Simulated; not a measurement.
Fe2Si:

```
CELL_PARAMETERS angstrom
-1.34748 1.34748 4.45257
1.34748 -1.34748 4.45257
1.34748 1.34748 -4.45257
ATOMIC_POSITIONS crystal
Fe 0.66037 0.66037 0.00000
Fe 0.33963 0.33963 0.00000
Si 0.00000 0.00000 0.00000
```

The cell comes from a database or a generator and needn't be the stable form of this composition.

Base run:

```yaml
Program: an electronic-structure code
Functional: PBEsol
Potentials_or_basis: built-in PAW
Cutoff: "420 eV (not typed: the program's choice for these potentials)"
k_mesh: 11 × 11 × 11
Occupations: fermi-dirac, width 0.05 eV
Spin: collinear spin, ferromagnetic start
Starting_moments: "[3.0, 3.0, 0.0] μB"
Fixed_moment: 6 μB
```

Its results: pressure 30.2 GPa; site moments Fe +2.75; Si +0.14 μB; largest force 1.029 eV/Å.

Question: After a change of settings the same cell gave: pressure 57.6 GPa; site moments Fe +3.22; Si +0.35 μB; largest force 1.627 eV/Å. Which change was it?
A. fixed moment from 6 μB to 9 μB; moments at the start from [3.0, 3.0, 0.0] to [4.5, 4.5, 0.0]
B. fixed moment from 6 μB to 1.5 μB; moments at the start from [3.0, 3.0, 0.0] to [0.75, 0.75, 0.0]
C. fixed moment from 6 μB to 4.5 μB; moments at the start from [3.0, 3.0, 0.0] to [2.25, 2.25, 0.0]
D. fixed moment from 6 μB to 7.5 μB; moments at the start from [3.0, 3.0, 0.0] to [3.75, 3.75, 0.0]

Answer: D.

Caveats: the pressure on the cell as given is tens of GPa; the total moment is fixed, so each spin has its own Fermi level; the PAW data sets come from PBE, with cores solved anew for the run's functional, which leaves a small shift of forces and pressure; forces of over 1 eV/Å show positions far from the minimum, so gaps and moduli don't describe the material at rest; the thresholds are loose for stress.

Run times: 7 timed runs behind this (PBEsol single point; inputs of 3 atoms) took 6.7 to 12 s of wall time each (median 8.7 s), on 2 threads of Arm Neoverse V1. Launch command: `dft run input.yaml --threads 2 --pin off --max-ram 5632MiB --backend cpu --events-out ev --progress --plain --runs-dir out`. The hosts were shared with other jobs. The program was a development build.
